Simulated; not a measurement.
# ZrP2H2O8 — electric field gradients

The cell is a diffraction structure from the COD whose atoms were relaxed with PBE, the cell held.

```cif
data_ZrP2H2O8
_symmetry_space_group_name_H-M 'I4_1cd'
_symmetry_Int_Tables_number 110
_cell_length_a 11.2550
_cell_length_b 11.2550
_cell_length_c 10.7500
_cell_angle_alpha 90.000
_cell_angle_beta 90.000
_cell_angle_gamma 90.000
loop_
_atom_site_label
_atom_site_type_symbol
_atom_site_symmetry_multiplicity
_atom_site_Wyckoff_symbol
_atom_site_fract_x
_atom_site_fract_y
_atom_site_fract_z
Zr Zr 8 a 0.0000 0.0000 0.0086
H H 16 b 0.2418 0.2040 0.6584
P P 16 b 0.1979 0.0376 0.7547
O21 O 16 b 0.2155 0.1785 0.7416
O29 O 16 b 0.1292 0.0252 0.8760
O37 O 16 b 0.4750 0.6820 0.5137
O45 O 16 b 0.3698 0.4887 0.6431
```

One atom of each set is listed; the run and its k-mesh use a cell of 52 atoms with edges of 9.60, 9.60, 9.60 Å.

The numbers come from a DFT calculation (r2SCAN, plane waves and PAW, scalar-relativistic, 500 eV cutoff, Γ-centred 3×3×3 k-points, Fermi–Dirac smearing 0.02 eV).

C_Q = eQV_zz/h, which is 24.18 MHz for Q = 1 b and V_zz = 10²¹ V/m²; η = (V_xx − V_yy)/V_zz. ν_Q = 3|C_Q|/[2I(2I − 1)].

⁹¹Zr: I = 5/2, Q = -176.0 mb; ²H: I = 1, Q = 2.858 mb; ¹⁷O: I = 5/2, Q = -25.58 mb. Q values from Pyykkö, Mol. Phys. 116, 1328 (2018).

Task: Give the quadrupolar parameters of the distinct sites.

Result: 

```json
{"site": "Zr", "atoms": "4", "first shell": "6 O at 2.06–2.07 Å", "C_Q (MHz)": "-4.53", "η": "0.06", "ν_Q (MHz)": "0.680"}
{"site": "H", "atoms": "8", "first shell": "1 O at 0.98 Å; also 1 O at 2.01 Å", "C_Q (MHz)": "0.241", "η": "0.10", "ν_Q (MHz)": "0.361"}
{"site": "O21", "atoms": "8", "first shell": "1 H at 0.98 Å, 1 P at 1.60 Å, angle 114°; also 1 H at 2.01 Å", "C_Q (MHz)": "8.00", "η": "1.00", "ν_Q (MHz)": "1.20"}
{"site": "O29", "atoms": "8", "first shell": "1 P at 1.52 Å, 1 Zr at 2.06 Å, angle 165°", "C_Q (MHz)": "-5.88", "η": "0.06", "ν_Q (MHz)": "0.881"}
{"site": "O37", "atoms": "8", "first shell": "1 P at 1.53 Å, 1 Zr at 2.07 Å, angle 144°", "C_Q (MHz)": "-5.70", "η": "0.12", "ν_Q (MHz)": "0.856"}
{"site": "O45", "atoms": "8", "first shell": "1 P at 1.52 Å, 1 Zr at 2.06 Å, angle 152°", "C_Q (MHz)": "-5.76", "η": "0.10", "ν_Q (MHz)": "0.864"}
```

At O29, O37 and O45 V_zz points along the shorter of its two bonds, to P (within 3°) in each case. At H V_zz points along its bond to O (within 2°).

P has no stable isotope with a ground-state quadrupole moment in the table, so these sites are left out.

The largest force is 0.6 eV/Å, so the atoms aren't at the calculated equilibrium and relaxing them would move these values. Without spin–orbit coupling (the program notes it for Zr) the gradients can shift by some per cent, and by up to a factor of two, as the program warns. The entry's hydrogen positions were far off; the other atoms hardly move on relaxation. Where η is near 1 the sign of V_zz means little.

Hardware: 1 thread of Arm Neoverse V1 (aarch64; 8 cores open to the job, memory cap 3.0 GiB, no GPU), a shared host with a load of 0.7 a core. Wall time 5.9 min, CPU time 5.9 min, peak memory 2.6 GiB.
